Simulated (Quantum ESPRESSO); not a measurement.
# Ta3W2 in Quantum ESPRESSO: work function with PBE

Aim: the work function of Ta3W2 with PBE.

All numbers are computed with Quantum ESPRESSO 7.5; they aren't measurements. Logs are shortened: lines on timing, memory, paths and dates and some standing lists are left out, and cuts for length are marked.

## Step 1: The structure

The cell holds a slab with vacuum, 5 atoms: a = 2.816 Å, b = 2.816 Å, c = 24.043 Å, α = 90.00°, β = 90.00°, γ = 110.04°.

## Step 2: Work function, PBE

Contents of pw.in:

```
&CONTROL
  calculation = 'scf'
  prefix = 'pwscf'
  outdir = './tmp'
  pseudo_dir = './pseudo'
  tprnfor = .true.
  disk_io = 'low'
/
&SYSTEM
  ibrav = 0
  nat = 5
  ntyp = 2
  ecutwfc = 74
  nbnd = 45
  occupations = 'smearing'
  smearing = 'fd'
  degauss = 0.00367493
/
&ELECTRONS
  conv_thr = 5d-09
  electron_maxstep = 150
  mixing_beta = 0.3
  mixing_mode = 'local-TF'
/
ATOMIC_SPECIES
Ta   180.9479 Ta.upf
W    183.8400 W.upf
CELL_PARAMETERS angstrom
   2.8156310853    0.0000000000    0.0000000000
  -0.9649541523    2.6451166123    0.0000000000
   0.0000000000    0.0000000000   24.0427968200
ATOMIC_POSITIONS crystal
Ta     0.0000000000    0.0000000000    0.3119437417
W      0.5000000000    0.5000000000    0.4059718708
Ta     0.0000000000    0.0000000000    0.5000000000
W      0.5000000000    0.5000000000    0.5940281292
Ta     0.0000000000    0.0000000000    0.6880562583
K_POINTS automatic
10 10 1 0 0 0
```

Contents of pp_density.in:

```
&INPUTPP
  prefix = 'pwscf'
  outdir = './tmp'
  filplot = 'density.dat'
  plot_num = 0
/
&PLOT
  nfile = 1
  filepp(1) = 'density.dat'
  iflag = 3
  output_format = 6
  fileout = 'density.cube'
/
```

Contents of pp_potential.in:

```
&INPUTPP
  prefix = 'pwscf'
  outdir = './tmp'
  filplot = 'potential.dat'
  plot_num = 11
/
&PLOT
  nfile = 1
  filepp(1) = 'potential.dat'
  iflag = 3
  output_format = 6
  fileout = 'potential.cube'
/
```

Contents of pp_elf.in:

```
&INPUTPP
  prefix = 'pwscf'
  outdir = './tmp'
  filplot = 'elf.dat'
  plot_num = 8
/
&PLOT
  nfile = 1
  filepp(1) = 'elf.dat'
  iflag = 3
  output_format = 6
  fileout = 'elf.cube'
/
```

Potentials or basis: PseudoDojo 0.4.1 SR PBE standard.

Command:

```sh
$ OMP_NUM_THREADS=1 pw.x -in pw.in > pw.out
$ OMP_NUM_THREADS=1 pp.x -in pp_density.in > pp_density.out
$ OMP_NUM_THREADS=1 pp.x -in pp_potential.in > pp_potential.out
$ OMP_NUM_THREADS=1 pp.x -in pp_elf.in > pp_elf.out
```

pw.out:

```text
This program is part of the open-source Quantum ESPRESSO suite
     for quantum simulation of materials; please cite
         "P. Giannozzi et al., J. Phys.:Condens. Matter 21 395502 (2009);
         "P. Giannozzi et al., J. Phys.:Condens. Matter 29 465901 (2017);
         "P. Giannozzi et al., J. Chem. Phys. 152 154105 (2020);
     in publications or presentations arising from this work. More details at

     Message from routine setup:
     using ibrav=0 with symmetry is DISCOURAGED, use correct ibrav instead

     G-vector sticks info
     --------------------
     sticks:   dense  smooth     PW     G-vecs:    dense   smooth      PW
     Sum         623     623    201               103999   103999   18275

     Using Slab Decomposition

     bravais-lattice index     =            0
     lattice parameter (alat)  =       5.3208  a.u.
     unit-cell volume          =    1208.3762 (a.u.)^3
     number of atoms/cell      =            5
     number of atomic types    =            2
     number of electrons       =        67.00
     number of Kohn-Sham states=           45
     kinetic-energy cutoff     =      74.0000  Ry
     charge density cutoff     =     296.0000  Ry
     scf convergence threshold =      5.0E-09
     mixing beta               =       0.3000
     number of iterations used =            8  local-TF  mixing
     Exchange-correlation= PBE
                           (   1   4   3   4   0   0   0)

     celldm(1)=   5.320772  celldm(2)=   0.000000  celldm(3)=   0.000000
     celldm(4)=   0.000000  celldm(5)=   0.000000  celldm(6)=   0.000000

     crystal axes: (cart. coord. in units of alat)
               a(1) = (   1.000000   0.000000   0.000000 )
               a(2) = (  -0.342713   0.939440   0.000000 )
               a(3) = (   0.000000   0.000000   8.539044 )

     reciprocal axes: (cart. coord. in units 2 pi/alat)
               b(1) = (  1.000000  0.364806 -0.000000 )
               b(2) = (  0.000000  1.064464  0.000000 )
               b(3) = (  0.000000 -0.000000  0.117109 )

     PseudoPot. # 1 for Ta read from file:
     Ta.upf
     Pseudo is Norm-conserving + core correction, Zval = 13.0
     Generated using ONCVPSP code by D. R. Hamann
     Using radial grid of 1450 points,  8 beta functions with:
                l(1) =   0
                l(2) =   0
                l(3) =   1
                l(4) =   1
                l(5) =   2
                l(6) =   2
                l(7) =   3
                l(8) =   3

     PseudoPot. # 2 for W  read from file:
     W.upf
     Pseudo is Norm-conserving + core correction, Zval = 14.0
     Generated using ONCVPSP code by D. R. Hamann
     Using radial grid of 1396 points,  8 beta functions with:
                l(1) =   0
                l(2) =   0
                l(3) =   1
                l(4) =   1
                l(5) =   2
                l(6) =   2
                l(7) =   3
                l(8) =   3

     atomic species   valence    mass     pseudopotential
     Ta               13.00   180.94790     Ta( 1.00)
     W                14.00   183.84000     W ( 1.00)

      4 Sym. Ops., with inversion, found

   Cartesian axes

     site n.     atom                  positions (alat units)
         1        Ta     tau(   1) = (   0.0000000   0.0000000   2.6637012  )
         2        W      tau(   2) = (   0.3286434   0.4697200   3.4666115  )
         3        Ta     tau(   3) = (   0.0000000   0.0000000   4.2695218  )
         4        W      tau(   4) = (   0.3286434   0.4697200   5.0724321  )
         5        Ta     tau(   5) = (   0.0000000   0.0000000   5.8753424  )

     number of k points=    52  Fermi-Dirac smearing, width (Ry)=  0.0037
                       cart. coord. in units 2pi/alat
        k(    1) = (   0.0000000   0.0000000   0.0000000), wk =   0.0200000
        k(    2) = (   0.0000000   0.1064464   0.0000000), wk =   0.0400000
        k(    3) = (   0.0000000   0.2128928   0.0000000), wk =   0.0400000
        k(    4) = (   0.0000000   0.3193392   0.0000000), wk =   0.0400000
        k(    5) = (   0.0000000   0.4257856   0.0000000), wk =   0.0400000
        k(    6) = (   0.0000000  -0.5322319   0.0000000), wk =   0.0200000
[... 44 lines left out ...]
        k(   51) = (  -0.5000000   0.2433826   0.0000000), wk =   0.0400000
        k(   52) = (  -0.5000000  -0.7146349   0.0000000), wk =   0.0200000

     Dense  grid:   103999 G-vectors     FFT dimensions: (  30,  30, 250)

     Initial potential from superposition of free atoms

     starting charge      66.9962, renormalised to      67.0000

     negative rho (up, down):  1.920E-05 0.000E+00
     Starting wfcs are   50 randomized atomic wfcs

     Self-consistent Calculation

     iteration #  1     ecut=    74.00 Ry     beta= 0.30
     Davidson diagonalization with overlap
     ethr =  1.00E-02,  avg # of iterations =  2.5

     total energy              =    -693.96745660 Ry
     estimated scf accuracy    <       2.52812004 Ry

     iteration #  2     ecut=    74.00 Ry     beta= 0.30
     Davidson diagonalization with overlap
     ethr =  3.77E-03,  avg # of iterations =  1.0

     total energy              =    -693.82507429 Ry
     estimated scf accuracy    <       1.40780049 Ry

     iteration #  3     ecut=    74.00 Ry     beta= 0.30
     Davidson diagonalization with overlap
     ethr =  2.10E-03,  avg # of iterations =  1.3
[... 106 lines left out ...]
     total energy              =    -693.88653567 Ry
     estimated scf accuracy    <       0.00000004 Ry

     iteration # 17     ecut=    74.00 Ry     beta= 0.30
     Davidson diagonalization with overlap
     ethr =  6.60E-11,  avg # of iterations =  2.2

     total energy              =    -693.88653563 Ry
     estimated scf accuracy    <       0.00000007 Ry

     iteration # 18     ecut=    74.00 Ry     beta= 0.30
     Davidson diagonalization with overlap
     ethr =  6.60E-11,  avg # of iterations =  2.3

     End of self-consistent calculation

          k = 0.0000 0.0000 0.0000 ( 12999 PWs)   bands (ev):

   -66.3927 -66.3925 -60.3779 -60.3779 -59.9042 -30.6857 -30.6472 -30.3162
   -30.3125 -30.1476 -30.1476 -26.9910 -26.9861 -26.4702 -26.4085 -26.4084
   -26.2008 -26.2008 -26.0137 -25.8174  -1.0019  -0.1154   1.3156   1.9503
     2.1481   4.9273   5.2081   6.4290   6.4628   6.6490   6.7151   6.8177
     7.0975   7.2641   7.2775   7.4479   8.1690   8.3309   9.2566   9.6410
     9.9639  10.0370  10.4383  10.5825  10.5879

          k = 0.0000 0.1064 0.0000 ( 13021 PWs)   bands (ev):

   -66.3881 -66.3879 -60.3712 -60.3712 -59.8974 -30.6725 -30.6394 -30.3590
   -30.3583 -30.1817 -30.1815 -26.9789 -26.9756 -26.4779 -26.4663 -26.4493
   -26.2459 -26.2459 -26.0728 -25.8625  -0.6681   0.1961   1.6302   2.2909
     2.4833   4.9795   5.2308   6.2225   6.3650   6.4614   6.5960   6.7187
     6.9442   7.1164   7.4356   7.5313   7.8411   8.5608   9.1335   9.5749
     9.8252   9.9029  10.4779  10.6066  10.9349
[... 381 lines left out ...]
   -66.3385 -66.3383 -60.2991 -60.2991 -59.8240 -30.8500 -30.8460 -30.5553
   -30.5476 -30.4418 -30.4413 -27.1181 -27.1178 -26.8650 -26.8630 -26.7390
   -26.5812 -26.5804 -26.3513 -26.1931   2.5717   2.9477   3.4617   3.8798
     4.3082   4.7808   5.0829   5.2015   5.4668   5.7143   5.9018   6.2842
     6.4279   6.8670   7.0030   8.7477   8.7752   9.0820   9.1971  10.1083
    10.1197  11.1457  11.4154  11.8797  12.0975

          k = 0.4000 0.0395 0.0000 ( 13003 PWs)   bands (ev):

   -66.3467 -66.3466 -60.3110 -60.3110 -59.8361 -30.8894 -30.8796 -30.5681
   -30.5630 -30.3060 -30.3040 -27.1589 -27.1587 -26.8843 -26.8812 -26.7755
   -26.4041 -26.4002 -26.3681 -26.0124   2.4021   2.4186   2.9550   3.5981
     4.3426   5.1962   5.2013   5.4902   5.5303   5.6338   5.7674   5.9784
     6.2912   6.8128   7.0115   9.2912   9.4389   9.5614   9.6159  10.0064
    10.2811  11.1636  11.3776  11.7085  11.9656

          k =-0.5000-0.1824 0.0000 ( 12990 PWs)   bands (ev):

   -66.3443 -66.3443 -60.3075 -60.3075 -59.8325 -30.9902 -30.9753 -30.5692
   -30.5464 -30.2643 -30.2596 -27.2827 -27.2812 -26.9002 -26.8771 -26.8758
   -26.3677 -26.3416 -26.3415 -25.9533   2.2396   2.4749   2.7945   3.2377
     3.8652   4.7544   5.0391   5.1744   5.2119   5.4915   6.4649   6.9126
     7.3173   8.2469   8.8918   9.4568   9.5410  10.2828  10.3497  10.7656
    10.7978  10.8525  11.2303  11.5714  12.1895

          k =-0.5000-0.0760 0.0000 ( 12992 PWs)   bands (ev):

   -66.3410 -66.3410 -60.3027 -60.3027 -59.8276 -30.9733 -30.9604 -30.5611
   -30.5423 -30.3235 -30.3194 -27.2636 -27.2626 -26.8871 -26.8692 -26.8638
   -26.4217 -26.4208 -26.3594 -26.0334   2.5312   2.7255   3.0879   3.4745
     4.2223   4.8854   4.9894   5.3245   5.5109   5.5156   6.1991   6.5381
     6.7323   7.6713   8.0583   9.0203   9.0944   9.9806  10.2699  10.3518
    10.4209  11.1276  11.6311  12.1846  12.2407

          k =-0.5000 0.0305 0.0000 ( 12982 PWs)   bands (ev):

   -66.3323 -66.3323 -60.2901 -60.2901 -59.8149 -30.9349 -30.9276 -30.5401
   -30.5319 -30.4693 -30.4667 -27.2227 -27.2226 -26.8608 -26.8490 -26.8336
   -26.6151 -26.6143 -26.3394 -26.2280   3.2526   3.2974   3.6260   3.7680
     4.3499   4.8243   5.0908   5.2600   5.5179   5.6628   6.1120   6.5348
     6.6621   6.7755   7.0024   8.4136   8.9219   9.0236   9.7275  10.1774
    10.5239  11.4285  11.4933  12.5505  12.6946

          k =-0.5000 0.1369 0.0000 ( 12975 PWs)   bands (ev):

   -66.3216 -66.3215 -60.2746 -60.2746 -59.7990 -30.9189 -30.9185 -30.6135
   -30.6124 -30.5177 -30.5131 -27.2167 -27.2166 -26.8482 -26.8252 -26.8224
   -26.7998 -26.7987 -26.4116 -26.3140   3.1975   3.4779   3.6330   3.7782
     3.8834   4.1431   4.9712   5.0851   5.1051   5.1918   6.1477   6.9018
     7.6892   7.6934   8.1085   8.7919   9.1324   9.3860   9.9554  10.2710
    10.5513  11.3371  11.5175  12.2541  12.9047

          k =-0.5000 0.2434 0.0000 ( 12983 PWs)   bands (ev):

   -66.3129 -66.3128 -60.2620 -60.2620 -59.7862 -30.9733 -30.9705 -30.6629
   -30.6602 -30.5071 -30.4923 -27.2917 -27.2916 -26.9233 -26.8618 -26.8617
   -26.8061 -26.8055 -26.4728 -26.2930   2.5805   3.0336   3.1019   3.2354
     3.6790   3.6813   4.2321   5.0234   5.1215   5.7684   6.5020   7.4756
     8.4002   8.6120   8.8888   9.3965   9.9074  10.0232  10.3284  11.2374
    11.4486  12.0054  12.3095  12.3584  12.7962

          k =-0.5000-0.7146 0.0000 ( 13028 PWs)   bands (ev):

   -66.3096 -66.3095 -60.2571 -60.2571 -59.7813 -31.0107 -31.0073 -30.6648
   -30.6598 -30.5031 -30.4843 -27.3403 -27.3402 -26.9726 -26.8637 -26.8635
   -26.7991 -26.7978 -26.4752 -26.2849   2.3437   2.8562   2.8612   2.9784
     3.4405   3.5717   3.9197   5.0631   5.1418   6.0968   6.5813   8.3465
     8.5639   8.7528   8.9919   9.4051   9.8892  10.0521  10.1093  12.0125
    12.3980  12.6551  12.7084  12.8680  14.5573

     the Fermi energy is     7.1281 ev

!    total energy              =    -693.88653565 Ry
     estimated scf accuracy    <          5.4E-10 Ry
     smearing contrib. (-TS)   =      -0.00202683 Ry
     internal energy E=F+TS    =    -693.88450883 Ry

     The total energy is F=E-TS. E is the sum of the following terms:
     one-electron contribution =   -4743.06230995 Ry
     hartree contribution      =    2375.39905174 Ry
     xc contribution           =    -154.91089224 Ry
     ewald contribution        =    1828.68964162 Ry

     convergence has been achieved in  18 iterations

     Forces acting on atoms (cartesian axes, Ry/au):

     atom    1 type  1   force =     0.00000000    0.00000000    0.00904593
     atom    2 type  2   force =     0.00000000    0.00000000   -0.01572786
     atom    3 type  1   force =     0.00000000    0.00000000    0.00000000
     atom    4 type  2   force =     0.00000000    0.00000000    0.01572786
     atom    5 type  1   force =     0.00000000    0.00000000   -0.00904593

     Total force =     0.025659     Total SCF correction =     0.000120

=------------------------------------------------------------------------------=
   JOB DONE.
=------------------------------------------------------------------------------=
```

Run time: 17 min. Hardware: 1 thread of Arm Neoverse V1, shared host; peak memory 0.64 GiB.

Results:

| Quantity | Value |
| --- | --- |
| Free energy | -9440.8073 eV |
| Largest force | 0.404 eV/Å |
| Band gap on the k mesh | none (metal or under the smearing width) |
| Work function of the upper face | 4.78 eV |
| Work function of the lower face | 4.78 eV |

Forces in eV/Å, atoms in the order of the input:
```
Ta   0.000  0.000  0.233
W    0.000  0.000 -0.404
Ta   0.000  0.000  0.000
W    0.000  0.000  0.404
Ta   0.000  0.000 -0.233
```

Levels at points of the mesh, in eV from the Fermi level:
```
             k point  band 29  band 30  band 31  band 32  band 33  band 34  band 35  band 36  band 37  band 38
  (0.00, 0.00, 0.00)    -0.67    -0.48    -0.41    -0.31    -0.03     0.14     0.15     0.32     1.04     1.20
 (0.00, -0.50, 0.00)    -1.92    -1.64    -0.66    -0.22     0.19     1.12     1.76     2.33     2.41     3.15
 (-0.50, 0.00, 0.00)    -1.92    -1.64    -0.66    -0.22     0.19     1.12     1.76     2.33     2.41     3.15
(-0.50, -0.50, 0.00)    -1.99    -1.03    -0.55     1.22     1.44     1.62     1.86     2.28     2.76     2.92
```

The run has no spin-orbit coupling, so splittings on Ta, W are missing.
